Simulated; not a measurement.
# SnP (I4mm): reference runs

How does SnP come out in PBE? The cell is run as given and disturbed.

Everything below comes from runs of the program. Logs are shortened: lines on timing, memory, paths and dates and some standing lists are left out, and cuts for length are marked.

**1. Starting point**

The structure is tetragonal, space group I4mm (No. 107). Conventional cell: a = 3.841 Å, b = 3.841 Å, c = 6.070 Å, α = 90.00°, β = 90.00°, γ = 90.00°. Sn (site symmetry 4mm) is surrounded by 5 P at 2.61 to 2.75 Å. P (site symmetry 4mm) is surrounded by 5 Sn at 2.61 to 2.75 Å.

The cell comes from a database or a generator and needn't be the stable form of this composition.

**2. Single point, PBE**

input.yaml

```yaml
crystal:
  lattice:
    - [-1.9203422812, 1.9203422812, 3.0350411077]
    - [1.9203422812, -1.9203422812, 3.0350411077]
    - [1.9203422812, 1.9203422812, -3.0350411077]
  atoms:
    - { symbol: Sn, position: [0.0006089, 0.0006089, 0.0] }
    - { symbol: P, position: [0.5713921, 0.5713921, 0.0] }
hamiltonian:
  xc: pbe
  pseudopotentials: { kind: paw }
kpoints:
  mp_grid: { grid: [10, 10, 10] }
scf:
  occupations: { method: fermi_dirac, width: 0.05 }
output:
  forces: true
  stress: true
  eigenvalues: true
```

Potentials or basis: built-in PAW.

Launch:

```
$ dft run input.yaml --threads 1 --pin off --max-ram 2560MiB --backend cpu --events-out ev --progress --plain --runs-dir out
```

Standard output:

```text
Warning: RAYON_NUM_THREADS=1 ignored (pool sized by the plan → 1); use --threads N
Engine: dft, x86_64-unknown-linux-gnu
Pseudopotentials: kind: paw
Pseudopotential: Sn, paw, valence charge 14, recommended cutoff 420 eV (normal), Sn.paw
Pseudopotential: P, paw, valence charge 5, recommended cutoff 420 eV (normal), P.paw
Functional definition: PBE
  parameter kappa = 0.804
  parameter beta = 0.06672455060314922
  exchange = pbe_x(kappa = kappa, mu = beta*pi^2/3)
  correlation = pbe_c(beta = beta)
Crystal: 2 atoms, lattice volume = 44.769 Å³
Basis set: ecut = 420 eV, 871 PW (Γ), exchange–correlation on 60×60×60 points (8 copies of the dense FFT grid, shifted against one another)
Bands: 14, of which v1, the nominal top of the filled ones, is band 10 counted from 1 (9 counted from 0)
Symmetry: 8 space group operations
Space group: I4mm (ITA 107), of the structure as read, at distance tolerance 3.6e-5 Å
k-points: 102 of 1000 (time reversal used)
Non-local potential: Sn, projectors of the file, l = 0: 2, l = 1: 2, l = 2: 2, l = 3: 2
Non-local potential: P, projectors of the file, l = 0: 2, l = 1: 2, l = 2: 2
PAW form: soft (Blöchl's): semilocal exchange-correlation on the pseudo side does not see the compensation charge
PAW one-centre angular grid: Sn, 590 points (default); XC on 64 Gauss nodes
PAW one-centre angular grid: P, 110 points (default); XC on 64 Gauss nodes
Initial density: superposition of atomic densities (neutral atoms: chi_scale 0, normalization atom), corrected by the library's trained network
Initial wavefunctions: pseudopotential atomic-orbital guess
Functional: x = pbe(κ = 0.804, μ = 0.2195149727645171), c = pbe(β = 0.06672455060314922)
SCF iter   1: F=—  HF=-6779.938820 eV  |F-HF|=—  |Δ(HF+E_count)|=         —  Δρ=1.48e-3  dr2=6.99e-4  ethr=1.77e-3  ⟨swp⟩=6.3  Hψ=9183  notcnv=0
preconditioner: auto → Kerker (q_TF=auto, 2.365 Å⁻¹)  [metal: Δε(μ)=0.017 eV  Ē_g=18.346 eV  σ=0.050 eV  W_gap=0.09  n_scr=14 (ndim 8)  ℏωp=24.2 eV  f_vac=0.000  D(μ)=0.45/eV (n_scr^D=0)]
SCF iter   2: F=—  HF=-6779.938278 eV  |F-HF|=—  |Δ(HF+E_count)|=   5.42e-4  Δρ=7.73e-4  dr2=2.08e-4  ethr=3.68e-6  ⟨swp⟩=2.6  Hψ=3485  notcnv=0
SCF iter   3: F=—  HF=-6779.938286 eV  |F-HF|=—  |Δ(HF+E_count)|=   7.64e-6  Δρ=3.77e-4  dr2=5.15e-5  ethr=1.10e-6  ⟨swp⟩=2.0  Hψ=2403  notcnv=0
SCF iter   4: F=—  HF=-6779.938305 eV  |F-HF|=—  |Δ(HF+E_count)|=   1.90e-5  Δρ=1.01e-4  dr2=3.30e-6  ethr=2.71e-7  ⟨swp⟩=2.5  Hψ=2148  notcnv=0
SCF iter   5: F=—  HF=-6779.938304 eV  |F-HF|=—  |Δ(HF+E_count)|=   7.44e-7  Δρ=2.03e-5  dr2=1.54e-7  ethr=1.73e-8  ⟨swp⟩=2.0  Hψ=2386  notcnv=0
SCF iter   6: F=-6779.938304 eV  HF=-6779.938304 eV  |F-HF|=1.33e-9  |Δ(HF+E_count)|=   1.77e-8  Δρ=3.97e-6  dr2=5.79e-9  ethr=5.26e-10  ⟨swp⟩=6.9  Hψ=7302  notcnv=0
SCF 1 converged in 6 iterations: F = -6779.938304 eV  dr2 = 5.79e-9
SCF converged after 6 iterations
Free energy (F): -6779.938304 eV
Harris-Foulkes:  -6779.938304 eV  (|F-HF|=1.33e-9)
Internal energy: -6779.934710 eV  (E = F + TS)
E sigma→0 (E₀):  -6779.936507 eV
Entropy (-TS):   -0.003594 eV (-1.797 meV/atom)
Fermi energy:    9.814094 eV
--- Per-component energies (eV) ---
  E_band       = -79.319772
  E_kinetic    = 256.288854
  E_local      = -997.251303  (includes V_loc(G=0)·N_el)
  E_nonlocal   = 1.904423
  E_hartree    = 590.171474
  E_xc         = -443.676427
  E_vxc        = -156.429936  (∫ρ·V_xc dr)
  E_paw        = -4706.582725  (= ΣΔE_a)
  E_vpaw       = -364.174981  (= ΣTr[D̂ρ^β])
  E_aug_tail   = 0.000003  (compensation charges beyond the density's cutoff)
  E_ewald      = -1480.789009
  E_smearing   = -0.003594  (= −TS)
  E_closure    = 0.000000  (closes the sum)
  Σ components = -6779.938304   (vs F -6779.938304, Δ=0.00e0)
--- Forces (eV/Å), atoms counted from 1 ---
  atom   1  Sn     0.00000000     0.00000000     0.12650416
  atom   2  P     -0.00000000    -0.00000000    -0.12649005
  max |Σ_I F_I| component: 1.41e-5 eV/Å
--- Stress (GPa, compression-positive) ---
        1.529052      -0.000000       0.000000
       -0.000000       1.529052      -0.000000
        0.000000      -0.000000       1.351734
  P = ⅓ Tr σ = 1.4699 GPa (14.699 kbar)
--- Band table (eV; the first three rows and the last of 102) ---
  k-point 0: bands = ["-11.8447", "-11.8375", "-11.8248", "-11.8146", "-11.8146", "-3.3079", "7.7723", "8.2484", "8.2484", "8.7106", "13.5851", "14.4412", "14.4412", "14.9735"]
  k-point 1: bands = ["-11.8428", "-11.8318", "-11.8285", "-11.8164", "-11.8121", "-3.1276", "6.3063", "7.9119", "8.4054", "10.0127", "13.3580", "13.9020", "14.1220", "15.4664"]
  k-point 2: bands = ["-11.8456", "-11.8320", "-11.8218", "-11.8159", "-11.8057", "-2.5928", "5.0173", "7.1797", "7.6757", "10.6541", "12.8903", "13.0285", "13.9997", "16.3025"]
  k-point 101: bands = ["-11.8800", "-11.8483", "-11.8150", "-11.7834", "-11.7834", "-0.9941", "2.6786", "6.4562", "6.6288", "6.6288", "12.6146", "17.5967", "17.6616", "17.6616"]
```

Run time: 3.1 s. Hardware: 1 thread of INTEL XEON PLATINUM 8581C at 2.30GHz (Emerald Rapids), shared host; peak memory 0.42 GiB.

What came out:

| Quantity | Value |
| --- | --- |
| Free energy | -6779.9383 eV |
| Pressure | 1.5 GPa |
| Largest force | 0.127 eV/Å |
| Band gap on the k mesh | none (metal or under the smearing width) |

Forces on the atoms (eV/Å):
```
Sn   0.000  0.000  0.127
P    0.000  0.000 -0.126
```

Stress tensor (GPa, compression positive):
```
1.53 0.00 0.00
0.00 1.53 0.00
0.00 0.00 1.35
```

**3. Single point, PBE (atoms moved at random, drawn with an rms of 0.05 Å)**

Edit input.yaml of step 2 so:

```diff
@@ -6,4 +6,4 @@
   atoms:
-    - { symbol: Sn, position: [0.0006089, 0.0006089, 0.0] }
-    - { symbol: P, position: [0.5713921, 0.5713921, 0.0] }
+    - { symbol: Sn, position: [-0.011475, 0.012582, 0.001285] }
+    - { symbol: P, position: [0.577524, 0.566863, -0.009886] }
 hamiltonian:
@@ -19 +19,5 @@
   eigenvalues: true
+  write_density: true
+  write_potential: true
+  elf: true
+  volumetric_format: npy
```

Potentials or basis: built-in PAW.

Launch:

```
$ dft run input.yaml --threads 1 --pin off --max-ram 2560MiB --backend cpu --events-out ev --progress --plain --runs-dir out
```

Standard output:

```text
Warning: RAYON_NUM_THREADS=1 ignored (pool sized by the plan → 1); use --threads N
[... 9 set-up lines as earlier in the session ...]
Crystal: 2 atoms, lattice volume = 44.769 Å³
Basis set: ecut = 420 eV, 871 PW (Γ), exchange–correlation on 60×60×60 points (8 copies of the dense FFT grid, shifted against one another)
Bands: 14, of which v1, the nominal top of the filled ones, is band 10 counted from 1 (9 counted from 0)
Symmetry: 1 space group operations
Space group: P1 (ITA 1), of the structure as read, at distance tolerance 3.6e-5 Å
k-points: 504 of 1000 (time reversal used)
[... 8 set-up lines as earlier in the session ...]
SCF iter   1: F=—  HF=-6779.911991 eV  |F-HF|=—  |Δ(HF+E_count)|=         —  Δρ=1.59e-3  dr2=8.58e-4  ethr=1.77e-3  ⟨swp⟩=6.2  Hψ=45502  notcnv=0
preconditioner: auto → Kerker (q_TF=auto, 2.365 Å⁻¹)  [metal: Δε(μ)=0.027 eV  Ē_g=18.362 eV  σ=0.050 eV  W_gap=0.13  n_scr=14 (ndim 8)  ℏωp=24.2 eV  f_vac=0.000  D(μ)=0.47/eV (n_scr^D=0)]
SCF iter   2: F=—  HF=-6779.911434 eV  |F-HF|=—  |Δ(HF+E_count)|=   5.58e-4  Δρ=8.37e-4  dr2=2.45e-4  ethr=4.52e-6  ⟨swp⟩=2.6  Hψ=17156  notcnv=0
SCF iter   3: F=—  HF=-6779.911437 eV  |F-HF|=—  |Δ(HF+E_count)|=   3.86e-6  Δρ=3.81e-4  dr2=5.19e-5  ethr=1.29e-6  ⟨swp⟩=2.0  Hψ=11857  notcnv=0
SCF iter   4: F=—  HF=-6779.911456 eV  |F-HF|=—  |Δ(HF+E_count)|=   1.84e-5  Δρ=1.12e-4  dr2=3.92e-6  ethr=2.73e-7  ⟨swp⟩=2.4  Hψ=10142  notcnv=0
SCF iter   5: F=—  HF=-6779.911455 eV  |F-HF|=—  |Δ(HF+E_count)|=   1.09e-6  Δρ=2.01e-5  dr2=1.58e-7  ethr=2.06e-8  ⟨swp⟩=2.0  Hψ=11793  notcnv=0
SCF iter   6: F=-6779.911455 eV  HF=-6779.911455 eV  |F-HF|=1.07e-9  |Δ(HF+E_count)|=   1.88e-8  Δρ=3.77e-6  dr2=5.75e-9  ethr=5.26e-10  ⟨swp⟩=11.3  Hψ=53809  notcnv=0
SCF 1 converged in 6 iterations: F = -6779.911455 eV  dr2 = 5.75e-9
SCF converged after 6 iterations
Free energy (F): -6779.911455 eV
Harris-Foulkes:  -6779.911455 eV  (|F-HF|=1.07e-9)
Internal energy: -6779.907638 eV  (E = F + TS)
E sigma→0 (E₀):  -6779.909546 eV
Entropy (-TS):   -0.003817 eV (-1.908 meV/atom)
Fermi energy:    9.843385 eV
--- Per-component energies (eV) ---
  E_band       = -79.429758
  E_kinetic    = 256.539819
  E_local      = -1000.061895  (includes V_loc(G=0)·N_el)
  E_nonlocal   = 1.959970
  E_hartree    = 591.468609
  E_xc         = -443.743135
  E_vxc        = -156.522512  (∫ρ·V_xc dr)
  E_paw        = -4706.653727  (= ΣΔE_a)
  E_vpaw       = -364.282301  (= ΣTr[D̂ρ^β])
  E_aug_tail   = 0.000003  (compensation charges beyond the density's cutoff)
  E_ewald      = -1479.417282
  E_smearing   = -0.003817  (= −TS)
  E_closure    = 0.000000  (closes the sum)
  Σ components = -6779.911455   (vs F -6779.911455, Δ=0.00e0)
--- Forces (eV/Å), atoms counted from 1 ---
  atom   1  Sn    -0.31299398     0.16769991     0.36392525
  atom   2  P      0.31299263    -0.16769956    -0.36391421
  max |Σ_I F_I| component: 1.10e-5 eV/Å
--- Stress (GPa, compression-positive) ---
        1.696896      -0.542713      -0.237709
       -0.542713       1.710907       0.112947
       -0.237708       0.112947       3.035946
  P = ⅓ Tr σ = 2.1479 GPa (21.479 kbar)
--- Band table (eV; the first three rows and the last of 504) ---
  k-point 0: bands = ["-11.8442", "-11.8354", "-11.8223", "-11.8104", "-11.8097", "-3.3376", "7.7917", "8.2264", "8.2960", "8.6746", "13.5214", "14.2097", "14.3515", "15.0374"]
  k-point 1: bands = ["-11.8422", "-11.8302", "-11.8257", "-11.8120", "-11.8071", "-3.1581", "6.3449", "7.9020", "8.3445", "10.0358", "13.2376", "13.8201", "14.1173", "15.5041"]
  k-point 2: bands = ["-11.8437", "-11.8313", "-11.8183", "-11.8132", "-11.8002", "-2.6268", "5.0566", "7.1844", "7.5896", "10.6701", "12.8327", "12.9188", "14.1455", "16.3586"]
  k-point 503: bands = ["-11.8797", "-11.8459", "-11.8123", "-11.7788", "-11.7780", "-0.9908", "2.5085", "6.5566", "6.6346", "6.6811", "12.5703", "17.6191", "17.6982", "17.7485"]
```

Run time: 19 s. Hardware: 1 thread of INTEL XEON PLATINUM 8581C at 2.30GHz (Emerald Rapids), shared host; peak memory 0.65 GiB.

Results:

```yaml
Free_energy: -6779.9115 eV
Pressure: 2.1 GPa
Largest_force: 0.508 eV/Å
Band_gap_on_the_k_mesh: none (metal or under the smearing width)
```

Forces in eV/Å, atoms in the order of the input:
```
Sn  -0.313  0.168  0.364
P    0.313 -0.168 -0.364
```
